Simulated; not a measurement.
ZnO with sulfur replacing O: Gradients around a point defect

Defect: sulfur replacing O, neutral cell, 32 atoms; a supercell of ZnO (wurtzite type, P6_3mc) built from a structure deposited in the COD, with the ions relaxed around the defect (PBE).

```yaml
crystal:
  lattice:
    - [6.49862, 0.00000, 0.00000]
    - [-3.24931, 5.62797, 0.00000]
    - [0.00000, 0.00000, 10.41142]
  atoms:
    - { symbol: Zn, position: [0.15300, 0.34700, 0.26132] }
    - { symbol: Zn, position: [0.16452, 0.33548, 0.74304] }
    - { symbol: Zn, position: [0.15300, 0.80601, 0.26132] }
    - { symbol: Zn, position: [0.16452, 0.82903, 0.74304] }
    - { symbol: Zn, position: [0.69399, 0.34700, 0.26132] }
    - { symbol: Zn, position: [0.67097, 0.33548, 0.74304] }
    - { symbol: Zn, position: [0.66667, 0.83333, 0.24479] }
    - { symbol: Zn, position: [0.66667, 0.83333, 0.75805] }
    - { symbol: Zn, position: [0.33333, 0.16667, 0.96799] }
    - { symbol: Zn, position: [0.33333, 0.16667, 0.49865] }
    - { symbol: Zn, position: [0.32884, 0.66442, 0.00014] }
    - { symbol: Zn, position: [0.34137, 0.67068, 0.50306] }
    - { symbol: Zn, position: [0.83558, 0.17116, 0.00014] }
    - { symbol: Zn, position: [0.82932, 0.15863, 0.50306] }
    - { symbol: Zn, position: [0.83558, 0.66442, 0.00014] }
    - { symbol: Zn, position: [0.82932, 0.67068, 0.50306] }
    - { symbol: S, position: [0.33333, 0.16667, 0.18234] }
    - { symbol: O, position: [0.33333, 0.16667, 0.68989] }
    - { symbol: O, position: [0.33220, 0.66610, 0.19023] }
    - { symbol: O, position: [0.33995, 0.66997, 0.69076] }
    - { symbol: O, position: [0.83390, 0.16780, 0.19023] }
    - { symbol: O, position: [0.83003, 0.16005, 0.69076] }
    - { symbol: O, position: [0.83390, 0.66610, 0.19023] }
    - { symbol: O, position: [0.83003, 0.66997, 0.69076] }
    - { symbol: O, position: [0.16417, 0.33583, 0.44916] }
    - { symbol: O, position: [0.16234, 0.33766, 0.93153] }
    - { symbol: O, position: [0.16417, 0.82833, 0.44916] }
    - { symbol: O, position: [0.16234, 0.82467, 0.93153] }
    - { symbol: O, position: [0.67167, 0.33583, 0.44916] }
    - { symbol: O, position: [0.67533, 0.33766, 0.93153] }
    - { symbol: O, position: [0.66667, 0.83333, 0.43579] }
    - { symbol: O, position: [0.66667, 0.83333, 0.94683] }
```

Atom numbers follow the list; atoms alike are taken as one site, whose name carries the number of the first.

The defect sits at fractional position (0.3333, 0.1667, 0.1823).

All values are calculated (DFT, PBE, plane waves and PAW, scalar-relativistic, 420 eV cutoff, Γ-centred 3×3×2 k-points, Fermi–Dirac smearing 0.01 eV), not measured.

C_Q = eQV_zz/h, which is 24.18 MHz for Q = 1 b and V_zz = 10²¹ V/m²; η = (V_xx − V_yy)/V_zz.

Moments used: Q(33S) = -69.40 mb; Q(67Zn) = 122.0 mb; Q(17O) = -25.58 mb.

The last gradient column comes from a run on the pure host: its own cell of 4 atoms at the same lattice, PBE, 12×12×7 k-points, ions relaxed with PBE. Small differences can come from the two k-meshes. Its pressure is 5 GPa.

Q: What gradients do the nuclei at and around the defect feel?

A: The run is not spin-polarised.

```json
{"site": "S", "atoms alike": "1", "distance (Å)": "0.00", "to the next image (Å)": "6.50", "V_zz (10²¹ V/m²)": "1.60", "η": "0.00", "C_Q (MHz)": "-2.69", "V_zz (η) in the pure host": "O -0.27 (0.00)"}
{"site": "Zn1", "atoms alike": "3", "distance (Å)": "2.19", "to the next image (Å)": "4.92", "V_zz (10²¹ V/m²)": "1.57", "η": "0.45", "C_Q (MHz)": "4.63", "V_zz (η) in the pure host": "0.52 (0.00)"}
{"site": "Zn9", "atoms alike": "1", "distance (Å)": "2.23", "to the next image (Å)": "6.87", "V_zz (10²¹ V/m²)": "3.56", "η": "0.00", "C_Q (MHz)": "10.5", "V_zz (η) in the pure host": "0.52 (0.00)"}
{"site": "O26", "atoms alike": "3", "distance (Å)": "3.24", "to the next image (Å)": "5.58", "V_zz (10²¹ V/m²)": "-2.10", "η": "0.85", "C_Q (MHz)": "1.30", "V_zz (η) in the pure host": "-0.27 (0.00)"}
{"site": "O19", "atoms alike": "3", "distance (Å)": "3.25", "to the next image (Å)": "3.25", "V_zz (10²¹ V/m²)": "-3.07", "η": "0.80", "C_Q (MHz)": "1.90", "V_zz (η) in the pure host": "-0.27 (0.00)"}
{"site": "Zn10", "atoms alike": "1", "distance (Å)": "3.29", "to the next image (Å)": "7.12", "V_zz (10²¹ V/m²)": "1.34", "η": "0.00", "C_Q (MHz)": "3.96", "V_zz (η) in the pure host": "0.52 (0.00)"}
{"site": "Zn8", "atoms alike": "1", "distance (Å)": "5.80", "to the next image (Å)": "5.80", "V_zz (10²¹ V/m²)": "-0.73", "η": "0.00", "C_Q (MHz)": "-2.16", "V_zz (η) in the pure host": "0.52 (0.00)"}
{"site": "O20", "atoms alike": "3", "distance (Å)": "6.06", "to the next image (Å)": "6.06", "V_zz (10²¹ V/m²)": "-0.71", "η": "0.51", "C_Q (MHz)": "0.440", "V_zz (η) in the pure host": "-0.27 (0.00)"}
```

The nearest sites are listed, then the nearest (where missing) and the farthest of each element: 8 of 16 sites, with |V_zz| up to 1.69 on the others.

Against the pure host, among the host's own atoms, the gradient tensor moves most on O19 at 3.25 Å, by 3.21 along its most changed direction (V_zz from -0.27 to -3.07, now along another axis); on O20, the farthest listed (6.06 Å), it moves by 0.49. On Zn1 and O19 the largest value lies along another axis than in the host, so the two V_zz can't be compared directly. On Zn8 the defect's part outweighs the host's, and V_zz turns sign along the same axis.

The impurity has 4 Zn at 2.19–2.23 Å; also 1 Zn at 3.29 Å.

The defect repeats with the cell of 32 atoms, so it feels its images. O19, Zn8 and O20 lie about as near to a second image as to the first, so V_zz and η there (zeros too) aren't those beside a lone defect. The relaxation keeps the site symmetry 3m of the start, so the impurity can move only along its axis; a start off the site could end lower. With a gap of 0.7 eV on this mesh, small gradients can still move by 0.1 × 10²¹ V/m² or more as the k-mesh gets denser. The cell keeps the host's lattice, and with the defect in it the PBE pressure is 10 GPa. Where η is near 1 the sign of V_zz means little.

Time and hardware: of two timed runs behind this (inputs of 4 to 32 atoms), the shorter took 39 s of wall time and the longer 3.8 min, on one thread of Arm Neoverse N1 or Arm Neoverse V2. Launch command: `dft run input.yaml --threads 1 --pin off --max-ram 3072MiB --backend cpu --events-out ev --progress --plain --runs-dir out`. The machines were shared with other jobs. The program was a development build.
